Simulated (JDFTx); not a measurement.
Wanted: the native input for a JDFTx 1.7.0 (patched build) run.

* Task: single point
* Functional: PBE
* Potentials or basis: PseudoDojo-SR-PBE-0.5-standard with smoothed tails
* Cutoff: 1116 eV
* Density cutoff: 8925 eV
* k mesh: 10 × 10 × 10
* Occupations: fermi-dirac, width 0.05 eV
* Spin: no spin polarisation
* Local potential set to -Z/r beyond: 6 bohr
* Bands: 14
* Density cutoff over wavefunction cutoff: 8
* Max SCF steps: 100
* SCF threshold on the energy: 1e-09 Ha
* Solver of the electrons: scf
* Further solve for the empty bands: yes

NbC (Niobocarbide):

```
Nb C
1.0
     0.00000    2.23455    2.23455
     2.23455    0.00000    2.23455
     2.23455    2.23455    0.00000
Nb C
1 1
Direct
  0.00000 0.00000 0.00000
  0.50000 0.50000 0.50000
```

These files were run (other wordings do the same):

NbC.in

```
lattice \
    0.0000000000     2.2345500000     2.2345500000 \
    2.2345500000     0.0000000000     2.2345500000 \
    2.2345500000     2.2345500000     0.0000000000
latt-scale 1.889726124626 1.889726124626 1.889726124626
coords-type Lattice
ion Nb     0.0000000000     0.0000000000     0.0000000000 1
ion C      0.5000000000     0.5000000000     0.5000000000 1

ion-species pseudo/Nb.upf
ion-species pseudo/C.upf
elec-cutoff 41 328
elec-ex-corr gga-PBE
kpoint-folding 10 10 10
elec-smearing Fermi 0.0018374661
elec-n-bands 14
electronic-SCF nIterations 100 energyDiffThreshold 1e-09
electronic-minimize nIterations 30 energyDiffThreshold 1e-7
converge-empty-states yes
forces-output-coords Cartesian

dump-name run.$VAR
dump End Ecomponents EigStats BandEigs Kpoints Forces Stress ElecDensity
```

Potentials or basis: PseudoDojo-SR-PBE-0.5-standard with smoothed tails.

Run with:

```console
$ jdftx -c 1 -i NbC.in -o NbC.out
```

Results of the run:

```
Pressure               : 3.3 GPa
Band gap on the k mesh : none (metal or under the smearing width)
Loewdin charges        : Nb +0.69; C -0.65 e
```

Run time: 42 s on 1 thread of Arm Neoverse V2, with other jobs on the host, peak memory 0.1 GiB.
